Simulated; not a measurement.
**ZnH2O2 — ¹⁷O NMR of the central transition**

Cell: a Materials Project structure (computed, not necessarily an observed phase).

Space group P2_12_12_1 (No. 19); a = 4.7945, b = 5.0422, c = 8.5447 Å.

| site | Wyckoff | site symmetry | x | y | z |
| --- | --- | --- | --- | --- | --- |
| Zn | 4a | 1 | 0.0734 | 0.6449 | 0.1236 |
| H5 | 4a | 1 | 0.2542 | 0.1742 | 0.1549 |
| H9 | 4a | 1 | 0.0377 | 0.6382 | 0.8420 |
| O13 | 4a | 1 | 0.1804 | 0.3146 | 0.2247 |
| O17 | 4a | 1 | 0.8867 | 0.6141 | 0.9203 |

One atom of each set is listed.

The numbers come from a DFT calculation (PBE, plane waves and PAW, scalar-relativistic, 420 eV cutoff, Γ-centred 5×5×3 k-points, Fermi–Dirac smearing 0.02 eV).

¹⁷O has I = 5/2 and Q = -25.58 mb (Pyykkö 2018); at 14.1 T its Larmor frequency is ν₀ = 81.4 MHz. Only the quadrupole interaction is simulated: positions count from each site's isotropic chemical shift, and J coupling is left out, as are shift anisotropy and dipolar coupling, which fast spinning averages.

Problem. Simulate the second-order pattern (fast magic-angle spinning, Gaussian broadening 0.3 kHz) of site O13 (1 H at 0.99 Å, 2 Zn at 1.94–1.97 Å; also 1 H at 1.70 Å).

Solution. The calculation gives C_Q = -4.80 MHz and η = 0.94, so ν_Q = 0.720 MHz and the centre of gravity lies at -27.1 ppm (-2.20 kHz).

offset (kHz), height and a bar:
```
   -5.120          0 
   -4.886          6 ##
   -4.652         15 ####
   -4.417         18 #####
   -4.183         19 ######
   -3.949         20 ######
   -3.715         22 ######
   -3.480         24 #######
   -3.246         26 ########
   -3.012         31 #########
   -2.777         52 ################
   -2.543         90 ###########################
   -2.309        100 ##############################
   -2.074         74 ######################
   -1.840         55 #################
   -1.606         47 ##############
   -1.371         41 ############
   -1.137         37 ###########
   -0.903         34 ##########
   -0.669         31 #########
   -0.434         29 #########
   -0.200         25 #######
    0.034         11 ###
    0.269          1
```

The largest force is 0.3 eV/Å, so the atoms aren't at the calculated equilibrium and relaxing them would move these values.

The run took 42 s of wall time (42 s of CPU time) and 0.51 GiB at its peak, on 1 thread of Arm Neoverse V1 (aarch64; 8 cores open to the job, memory cap 2.5 GiB, no GPU), a shared host with a load of 0.4 a core.
